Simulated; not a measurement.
Input, command and steps of a relaxation.

```yaml
crystal:
  lattice:
    - [3.9283680613, 0.0, 0.0]
    - [-1.9641840307, 3.4020665365, 0.0]
    - [0.0, 0.0, 19.8685213756]
  atoms:
    - { symbol: Al, position: [0.0, 0.0, 0.0002282875] }
    - { symbol: Al, position: [0.6666666667, 0.3333333333, 0.3335616208] }
    - { symbol: Al, position: [0.3333333333, 0.6666666667, 0.6668949541] }
    - { symbol: Ga, position: [0.3333333333, 0.6666666667, 0.1665326451] }
    - { symbol: Ga, position: [0.0, 0.0, 0.4998659784] }
    - { symbol: Ga, position: [0.6666666667, 0.3333333333, 0.8331993118] }
    - { symbol: As, position: [0.6666666667, 0.3333333333, 0.2083324326] }
    - { symbol: As, position: [0.3333333333, 0.6666666667, 0.0415723015] }
    - { symbol: As, position: [0.3333333333, 0.6666666667, 0.5416657659] }
    - { symbol: As, position: [0.0, 0.0, 0.3749056348] }
    - { symbol: As, position: [0.0, 0.0, 0.8749990993] }
    - { symbol: As, position: [0.6666666667, 0.3333333333, 0.7082389682] }
basis:
  ecutwfc: 420
kpoints:
  mp_grid: { grid: [12, 12, 2] }
hamiltonian:
  xc: pbesol
scf:
  occupations: { method: gaussian, width: 0.02 }
output:
  forces: true
  stress: true
  eigenvalues: true
  write_density: true
  write_potential: true
  elf: true
  volumetric_format: npy
relax:
  adjacent_minimum: "off"
  f_tol: 0.008
  max_steps: 40
  cell: { stress_tol: 0.015, fix: [a, b, gamma] }
```

```bash
dft run input.yaml --threads 1 --pin off --max-ram 2560MiB --backend cpu --events-out ev --progress --plain --runs-dir out
```

Computed with an electronic-structure code, DFT PBEsol, scalar-relativistic, plane waves, PAW.

Of 5 frames 4 are shown, positions in Å and forces in eV/Å; the SCF threshold varies from step to step. Steps run on the plane waves of an earlier cell, with a Pulay correction in the pressure. The basis is chosen afresh for the last frame, the zero of the energies, and at times for earlier ones too; energy and pressure step there, also at an unchanged geometry.

```xyz
12
Lattice="3.9284 0.0000 0.0000 -1.9642 3.4021 0.0000 0.0000 0.0000 19.8685" Properties=species:S:1:pos:R:3:forces:R:3 pbc="T T T" step=1 free_energy_over_end_meV_per_atom=2.35 pressure_GPa=2.25
Al    0.0000    0.0000    0.0045    0.0000    0.0000   -0.2914
Al    1.9642    1.1340    6.6274    0.0000    0.0000   -0.2914
Al    0.0000    2.2680   13.2502    0.0000    0.0000   -0.2914
Ga    0.0000    2.2680    3.3088    0.0000    0.0000   -0.2766
Ga    0.0000    0.0000    9.9316    0.0000    0.0000   -0.2766
Ga    1.9642    1.1340   16.5544    0.0000    0.0000   -0.2766
As    1.9642    1.1340    4.1393    0.0000    0.0000    0.2620
As    0.0000    2.2680    0.8260    0.0000    0.0000    0.3061
As    0.0000    2.2680   10.7621    0.0000    0.0000    0.2620
As    0.0000    0.0000    7.4488    0.0000    0.0000    0.3061
As    0.0000    0.0000   17.3849    0.0000    0.0000    0.2620
As    1.9642    1.1340   14.0717    0.0000    0.0000    0.3061
12
Lattice="3.9284 0.0000 0.0000 -1.9642 3.4021 0.0000 0.0000 0.0000 19.8550" Properties=species:S:1:pos:R:3:forces:R:3 pbc="T T T" step=2 free_energy_over_end_meV_per_atom=0.13 pressure_GPa=2.20
Al    0.0000    0.0000   -0.0084    0.0000    0.0000   -0.0593
Al    1.9642    1.1340    6.6099    0.0000    0.0000   -0.0593
Al    0.0000    2.2680   13.2283    0.0000    0.0000   -0.0593
Ga    0.0000    2.2680    3.2955    0.0000    0.0000   -0.0755
Ga    0.0000    0.0000    9.9138    0.0000    0.0000   -0.0755
Ga    1.9642    1.1340   16.5322    0.0000    0.0000   -0.0755
As    1.9642    1.1340    4.1466    0.0000    0.0000    0.0591
As    0.0000    2.2680    0.8392    0.0000    0.0000    0.0757
As    0.0000    2.2680   10.7650    0.0000    0.0000    0.0591
As    0.0000    0.0000    7.4576    0.0000    0.0000    0.0757
As    0.0000    0.0000   17.3833    0.0000    0.0000    0.0591
As    1.9642    1.1340   14.0759    0.0000    0.0000    0.0757
12
Lattice="3.9284 0.0000 0.0000 -1.9642 3.4021 0.0000 0.0000 0.0000 19.8262" Properties=species:S:1:pos:R:3:forces:R:3 pbc="T T T" step=3 free_energy_over_end_meV_per_atom=-0.01 pressure_GPa=2.29
Al    0.0000    0.0000   -0.0105    0.0000    0.0000   -0.0025
Al    1.9642    1.1340    6.5982    0.0000    0.0000   -0.0025
Al    0.0000    2.2680   13.2070    0.0000    0.0000   -0.0025
Ga    0.0000    2.2680    3.2864    0.0000    0.0000    0.0104
Ga    0.0000    0.0000    9.8951    0.0000    0.0000    0.0104
Ga    1.9642    1.1340   16.5038    0.0000    0.0000    0.0104
As    1.9642    1.1340    4.1428    0.0000    0.0000    0.0011
As    0.0000    2.2680    0.8422    0.0000    0.0000   -0.0089
As    0.0000    2.2680   10.7516    0.0000    0.0000    0.0011
As    0.0000    0.0000    7.4509    0.0000    0.0000   -0.0089
As    0.0000    0.0000   17.3603    0.0000    0.0000    0.0011
As    1.9642    1.1340   14.0597    0.0000    0.0000   -0.0089
12
Lattice="3.9284 0.0000 0.0000 -1.9642 3.4021 0.0000 0.0000 0.0000 19.8364" Properties=species:S:1:pos:R:3:forces:R:3 pbc="T T T" step=5 free_energy_over_end_meV_per_atom=0.00 pressure_GPa=2.25
Al    0.0000    0.0000   -0.0111    0.0000    0.0000    0.0028
Al    1.9642    1.1340    6.6010    0.0000    0.0000    0.0028
Al    0.0000    2.2680   13.2131    0.0000    0.0000    0.0028
Ga    0.0000    2.2680    3.2886    0.0000    0.0000   -0.0007
Ga    0.0000    0.0000    9.9007    0.0000    0.0000   -0.0007
Ga    1.9642    1.1340   16.5129    0.0000    0.0000   -0.0007
As    1.9642    1.1340    4.1455    0.0000    0.0000   -0.0030
As    0.0000    2.2680    0.8423    0.0000    0.0000    0.0008
As    0.0000    2.2680   10.7576    0.0000    0.0000   -0.0030
As    0.0000    0.0000    7.4544    0.0000    0.0000    0.0008
As    0.0000    0.0000   17.3698    0.0000    0.0000   -0.0030
As    1.9642    1.1340   14.0666    0.0000    0.0000    0.0008
```

Time: 3.9 min on 1 thread of Intel(R) Xeon(R) 6975P-C (Granite Rapids) (shared host), peak memory 0.93 GiB.